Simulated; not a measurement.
# TiRh (P4/mmm) in the unnamed code: further runs

The runs below take TiRh through single point, equation of state, with PBEsol.

All numbers are computed with the unnamed code; they aren't measurements. Logs are shortened: lines on timing, memory, paths and dates and some standing lists are left out, and cuts for length are marked.

**1. The crystal as given**

The structure is tetragonal, space group P4/mmm (No. 123). Conventional cell: a = 2.988 Å, b = 2.988 Å, c = 3.350 Å, α = 90.00°, β = 90.00°, γ = 90.00°. Rh (site symmetry 4/mmm) has 8 Ti at 2.70 Å and 4 Rh at 2.99 Å as nearest neighbours. Ti (site symmetry 4/mmm) has 8 Rh at 2.70 Å and 4 Ti at 2.99 Å as nearest neighbours.

**2. Single point, PBEsol, 14.06 Å³/atom (volume scaled by 0.94)**

The input, input.yaml:

```yaml
crystal:
  lattice:
    - [2.9270032928, 0.0, 0.0]
    - [0.0, 2.9270032928, 0.0]
    - [0.0, 0.0, 3.2816134642]
  atoms:
    - { symbol: Rh, position: [0.0, 0.0, 0.0] }
    - { symbol: Ti, position: [0.5, 0.5, 0.5] }
hamiltonian:
  xc: pbesol
  pseudopotentials: { kind: paw, source: jth, xc_functional: pbe }
kpoints:
  mp_grid: { grid: [9, 9, 8] }
scf:
  occupations: { method: fermi_dirac, width: 0.05 }
output:
  forces: true
  stress: true
  eigenvalues: true
```

Potentials or basis: JTH PAW.

Command:

```console
> dft run input.yaml --threads 2 --pin off --max-ram 5632MiB --backend cpu --events-out ev --progress --plain --runs-dir out
```

Log:

```text
Warning: the checks of this Rh dataset prove no rule for summing its radial tables, as where they were carried onto another mesh than they were made on, and Gregory's rule is taken, under which a leading mesh point left out moves its sums only by what lay on the interval it spanned. That does not make them correct, and they differ from Quantum ESPRESSO's on this file; a re-export a fraction of a mesh step off can move them. hamiltonian.pseudopotentials.radial_quadrature: simpson_from_first_knot sums it by `pw.x`'s rule; on a PAW file no value gives `pw.x`'s numbers. What more to know: hamiltonian.pseudopotentials.radial_quadrature, in the input reference
Warning: the checks of this Ti dataset prove no rule for summing its radial tables, as where they were carried onto another mesh than they were made on, and Gregory's rule is taken, under which a leading mesh point left out moves its sums only by what lay on the interval it spanned. That does not make them correct, and they differ from Quantum ESPRESSO's on this file; a re-export a fraction of a mesh step off can move them. hamiltonian.pseudopotentials.radial_quadrature: simpson_from_first_knot sums it by `pw.x`'s rule; on a PAW file no value gives `pw.x`'s numbers. What more to know: hamiltonian.pseudopotentials.radial_quadrature, in the input reference
Warning: RAYON_NUM_THREADS=2 ignored (pool sized by the plan → 2); use --threads N
Engine: dft, x86_64-unknown-linux-gnu
Pseudopotentials: kind: paw
Pseudopotential: Rh, paw, valence charge 17, recommended cutoff 2100 eV (normal), Rh.paw
Pseudopotential: Ti, paw, valence charge 12, recommended cutoff 1230 eV (normal), Ti.paw
Functional definition: PBEsol
  exchange = pbesol_x
  correlation = pbesol_c
Crystal: 2 atoms, lattice volume = 28.115 Å³
Basis set: ecut = 2100 eV, 6157 PW (Γ), exchange–correlation on 90×90×100 points (8 copies of the dense FFT grid, shifted against one another)
Bands: 19, of which v1, the nominal top of the filled ones, is band 15 counted from 1 (14 counted from 0)
Symmetry: 16 space group operations
Space group: P4/mmm (ITA 123), of the structure as read, at distance tolerance 3.0e-5 Å
k-points: 75 of 648
Non-local potential: Rh, projectors of the file, l = 0: 2, l = 1: 2, l = 2: 2
Non-local potential: Ti, projectors of the file, l = 0: 2, l = 1: 2, l = 2: 2
PAW form: soft (Blöchl's): semilocal exchange-correlation on the pseudo side does not see the compensation charge
PAW frozen core: Rh, regenerated for the run's functional, and the local potential with it (the file was generated under x = pbe(κ = 0.804, μ = 0.2195149727645171), c = pbe(β = 0.06672455060314922))
PAW frozen core: Ti, regenerated for the run's functional, and the local potential with it (the file was generated under x = pbe(κ = 0.804, μ = 0.2195149727645171), c = pbe(β = 0.06672455060314922))
PAW one-centre angular grid: Rh, 590 points (default); XC on 64 Gauss nodes
PAW one-centre angular grid: Ti, 590 points (default); XC on 64 Gauss nodes
Initial density: superposition of atomic densities (chi_scale 0.1, normalization cell, long waves kept (reshape's long-wave potential 0.00 eV rms))
Initial wavefunctions: pseudopotential atomic-orbital guess
Functional: x = pbesol(κ = 0.804, μ = 0.12345679012345678), c = pbesol(β = 0.046)
SCF iter   1: F=—  HF=-8810.246583 eV  |F-HF|=—  |Δ(HF+E_count)|=         —  Δρ=1.73e-1  dr2=9.88e0  ethr=3.10e-3  ⟨swp⟩=9.2  Hψ=9470  notcnv=0
preconditioner: auto → none  [metal: Δε(μ)=0.032 eV  Ē_g=5.254 eV  σ=0.050 eV  W_gap=0.16  n_scr=6 (ndim 8)  ℏωp=25.3 eV  f_vac=0.000  D(μ)=2.69/eV (n_scr^D=28)  sad-step TF]
SCF iter   2: F=—  HF=-8808.714727 eV  |F-HF|=—  |Δ(HF+E_count)|=    1.53e0  Δρ=9.51e-2  dr2=3.20e0  ethr=3.10e-3  ⟨swp⟩=3.0  Hψ=3424  notcnv=0
SCF iter   3: F=—  HF=-8808.146489 eV  |F-HF|=—  |Δ(HF+E_count)|=   5.68e-1  Δρ=1.01e-2  dr2=3.50e-2  ethr=3.10e-3  ⟨swp⟩=2.1  Hψ=2278  notcnv=0
SCF iter   4: F=—  HF=-8808.144447 eV  |F-HF|=—  |Δ(HF+E_count)|=   2.04e-3  Δρ=1.99e-3  dr2=1.48e-3  ethr=1.21e-4  ⟨swp⟩=2.0  Hψ=2278  notcnv=0
SCF iter   5: F=—  HF=-8808.144112 eV  |F-HF|=—  |Δ(HF+E_count)|=   3.35e-4  Δρ=4.74e-4  dr2=6.64e-5  ethr=5.09e-6  ⟨swp⟩=2.1  Hψ=2062  notcnv=0
SCF iter   6: F=—  HF=-8808.144050 eV  |F-HF|=—  |Δ(HF+E_count)|=   6.15e-5  Δρ=8.18e-5  dr2=1.24e-6  ethr=2.29e-7  ⟨swp⟩=2.3  Hψ=2226  notcnv=0
SCF iter   7: F=-8808.144050 eV  HF=-8808.144050 eV  |F-HF|=5.03e-9  |Δ(HF+E_count)|=   2.60e-7  Δρ=1.72e-5  dr2=2.56e-8  ethr=3.45e-10  ⟨swp⟩=8.1  Hψ=8658  notcnv=0
SCF 1 converged in 7 iterations: F = -8808.144050 eV  dr2 = 2.56e-8
SCF converged after 7 iterations
Free energy (F): -8808.144050 eV
Harris-Foulkes:  -8808.144050 eV  (|F-HF|=5.03e-9)
Internal energy: -8808.124404 eV  (E = F + TS)
E sigma→0 (E₀):  -8808.134227 eV
Entropy (-TS):   -0.019646 eV (-9.823 meV/atom)
Fermi energy:    20.116406 eV
--- Per-component energies (eV) ---
  E_band       = -214.010835
  E_kinetic    = 623.044001
  E_local      = -2725.473588  (includes V_loc(G=0)·N_el)
  E_nonlocal   = 938.307042
  E_hartree    = 826.676015
  E_xc         = -228.160426
  E_vxc        = -282.515083  (∫ρ·V_xc dr)
  E_paw        = -4560.419105  (= ΣΔE_a)
  E_vpaw       = -420.725615  (= ΣTr[D̂ρ^β])
  E_aug_tail   = 0.000020  (compensation charges beyond the density's cutoff)
  E_ewald      = -3682.513140
  E_core_change = 0.414779  (= ΣΔE_core)
  E_smearing   = -0.019646  (= −TS)
  E_closure    = -0.000000  (closes the sum)
  Σ components = -8808.144050   (vs F -8808.144050, Δ=0.00e0)
--- Forces (eV/Å), atoms counted from 1 ---
  atom   1  Rh    -0.00000000     0.00000000     0.00000000
  atom   2  Ti     0.00000000    -0.00000000     0.00000000
  max |Σ_I F_I| component: 3.16e-30 eV/Å
--- Stress (GPa, compression-positive) ---
        5.176964       0.000000       0.000000
        0.000000       5.176964       0.000000
        0.000000       0.000000       8.563612
  P = ⅓ Tr σ = 6.3058 GPa (63.058 kbar)
--- Band table (eV; the first three rows and the last of 75) ---
  k-point 0: bands = ["-58.8257", "-36.9836", "-26.7303", "-26.6948", "-26.6948", "-13.2858", "-13.1672", "-13.1672", "12.3687", "14.4607", "14.5898", "17.4978", "17.4978", "18.2367", "20.4575", "21.4552", "22.8829", "23.0068", "23.0068"]
  k-point 1: bands = ["-58.8252", "-36.9832", "-26.7349", "-26.6939", "-26.6939", "-13.3079", "-13.1679", "-13.1679", "12.6436", "14.6347", "14.7017", "17.5182", "17.5182", "18.2942", "20.2280", "21.4106", "22.6332", "22.6332", "22.7854"]
  k-point 2: bands = ["-58.8242", "-36.9821", "-26.7460", "-26.6918", "-26.6918", "-13.3610", "-13.1698", "-13.1698", "13.3984", "15.0086", "15.0988", "17.5804", "17.5804", "18.4429", "19.6484", "21.1671", "21.8626", "21.8626", "22.5411"]
  k-point 74: bands = ["-58.7980", "-36.8987", "-26.8368", "-26.8361", "-26.7418", "-13.4759", "-13.4744", "-13.3559", "15.6109", "15.9672", "16.0448", "17.9899", "18.1713", "18.2800", "19.0684", "19.9274", "22.5105", "23.0704", "28.3379"]
```

It took 7.7 s on 2 threads of AMD EPYC 7R13 (Zen 3), shared host; peak memory 0.7 GiB.

Results:

* Free energy: -8808.1440 eV
* Pressure: 6.3 GPa
* Band gap on the k mesh: none (metal or under the smearing width)

**3. Single point, PBEsol, 14.36 Å³/atom (volume scaled by 0.96)**

Edit input.yaml of step 2 so:

```diff
@@ -2,5 +2,5 @@
   lattice:
-    - [2.9270032928, 0.0, 0.0]
-    - [0.0, 2.9270032928, 0.0]
-    - [0.0, 0.0, 3.2816134642]
+    - [2.9476166712, 0.0, 0.0]
+    - [0.0, 2.9476166712, 0.0]
+    - [0.0, 0.0, 3.3047241796]
   atoms:
```

Potentials or basis: JTH PAW.

Command:

```console
> dft run input.yaml --threads 2 --pin off --max-ram 5632MiB --backend cpu --events-out ev --progress --plain --runs-dir out
```

Wall time 8.3 s (2 threads of AMD EPYC 7R13 (Zen 3), shared host); peak memory 0.71 GiB.

Results (log left out):

```
Free energy            : -8808.1585 eV
Pressure               : 1.5 GPa
Band gap on the k mesh : none (metal or under the smearing width)
```

**4. Single point, PBEsol, 14.66 Å³/atom (volume scaled by 0.98)**

Edit input.yaml of step 3 so:

```diff
@@ -2,5 +2,5 @@
   lattice:
-    - [2.9476166712, 0.0, 0.0]
-    - [0.0, 2.9476166712, 0.0]
-    - [0.0, 0.0, 3.3047241796]
+    - [2.9679457045, 0.0, 0.0]
+    - [0.0, 2.9679457045, 0.0]
+    - [0.0, 0.0, 3.3275161011]
   atoms:
@@ -19 +19,5 @@
   eigenvalues: true
+  write_density: true
+  write_potential: true
+  elf: true
+  volumetric_format: npy
```

Command:

```console
> dft run input.yaml --threads 2 --pin off --max-ram 5632MiB --backend cpu --events-out ev --progress --plain --runs-dir out
```

Run time: 11 s. Hardware: 2 threads of AMD EPYC 7R13 (Zen 3), shared host; peak memory 0.74 GiB.

It converged, with:

```
Free energy            : -8808.1562 eV
Pressure               : -2.7 GPa
Band gap on the k mesh : none (metal or under the smearing width)
```

**5. Single point, PBEsol, 14.95 Å³/atom**

Edit input.yaml of step 4 so:

```diff
@@ -2,5 +2,5 @@
   lattice:
-    - [2.9679457045, 0.0, 0.0]
-    - [0.0, 2.9679457045, 0.0]
-    - [0.0, 0.0, 3.3275161011]
+    - [2.988, 0.0, 0.0]
+    - [0.0, 2.988, 0.0]
+    - [0.0, 0.0, 3.35]
   atoms:
@@ -19,5 +19 @@
   eigenvalues: true
-  write_density: true
-  write_potential: true
-  elf: true
-  volumetric_format: npy
```

Command:

```console
> dft run input.yaml --threads 2 --pin off --max-ram 5632MiB --backend cpu --events-out ev --progress --plain --runs-dir out
```

Wall time 9.3 s (2 threads of AMD EPYC 7R13 (Zen 3), shared host); peak memory 0.72 GiB.

Results (log left out):

- Free energy: -8808.1387 eV
- Pressure: -6.5 GPa
- Band gap on the k mesh: none (metal or under the smearing width)

**6. Single point, PBEsol, 15.25 Å³/atom (volume scaled by 1.02)**

Edit input.yaml of step 5 so:

```diff
@@ -2,5 +2,5 @@
   lattice:
-    - [2.988, 0.0, 0.0]
-    - [0.0, 2.988, 0.0]
-    - [0.0, 0.0, 3.35]
+    - [3.0077886562, 0.0, 0.0]
+    - [0.0, 3.0077886562, 0.0]
+    - [0.0, 0.0, 3.372186077]
   atoms:
```

Potentials or basis: JTH PAW.

Command:

```console
> dft run input.yaml --threads 2 --pin off --max-ram 5632MiB --backend cpu --events-out ev --progress --plain --runs-dir out
```

It took 7.6 s on 2 threads of AMD EPYC 7R13 (Zen 3), shared host; peak memory 0.75 GiB.

The run converged. Its results:

```
Free energy            : -8808.1079 eV
Pressure               : -9.9 GPa
Band gap on the k mesh : none (metal or under the smearing width)
```

**7. Single point, PBEsol, 15.55 Å³/atom (volume scaled by 1.04)**

Edit input.yaml of step 6 so:

```diff
@@ -2,5 +2,5 @@
   lattice:
-    - [3.0077886562, 0.0, 0.0]
-    - [0.0, 3.0077886562, 0.0]
-    - [0.0, 0.0, 3.372186077]
+    - [3.0273202986, 0.0, 0.0]
+    - [0.0, 3.0273202986, 0.0]
+    - [0.0, 0.0, 3.3940840028]
   atoms:
@@ -19 +19,5 @@
   eigenvalues: true
+  write_density: true
+  write_potential: true
+  elf: true
+  volumetric_format: npy
```

Command:

```console
> dft run input.yaml --threads 2 --pin off --max-ram 5632MiB --backend cpu --events-out ev --progress --plain --runs-dir out
```

Wall time 12 s (2 threads of AMD EPYC 7R13 (Zen 3), shared host); peak memory 0.77 GiB.

It converged, with:

```yaml
Free_energy: -8808.0650 eV
Pressure: -13.0 GPa
Band_gap_on_the_k_mesh: none (metal or under the smearing width)
```

**8. Single point, PBEsol, 15.85 Å³/atom (volume scaled by 1.06)**

Edit input.yaml of step 7 so:

```diff
@@ -2,5 +2,5 @@
   lattice:
-    - [3.0273202986, 0.0, 0.0]
-    - [0.0, 3.0273202986, 0.0]
-    - [0.0, 0.0, 3.3940840028]
+    - [3.0466031134, 0.0, 0.0]
+    - [0.0, 3.0466031134, 0.0]
+    - [0.0, 0.0, 3.4157029551]
   atoms:
```

Command:

```console
> dft run input.yaml --threads 2 --pin off --max-ram 5632MiB --backend cpu --events-out ev --progress --plain --runs-dir out
```

Wall time 14 s (2 threads of AMD EPYC 7R13 (Zen 3), shared host); peak memory 0.76 GiB.

Results (log left out):

* Free energy: -8808.0113 eV
* Pressure: -15.7 GPa
* Band gap on the k mesh: none (metal or under the smearing width)

**9. Equation of state, PBEsol**

Potentials or basis: JTH PAW.

No new run: the results of the series are fitted here.

What came out:

| Quantity | Value |
| --- | --- |
| Equilibrium volume | 14.46 Å³/atom |
| Bulk modulus at fixed shape and positions | 210 GPa |
| Pressure derivative of the bulk modulus | 4.4 |

Energy against volume, from the lowest point:
```csv
volume (Å³/atom),energy (meV/atom)
14.057,7.24
14.356,0.00
14.656,1.18
14.955,9.89
15.254,25.33
15.553,46.79
15.852,73.61
```

Caveat: the cell was scaled at fixed shape and fractional positions, which overstates the stiffness of a crystal with free parameters, most of all of layers and chains.
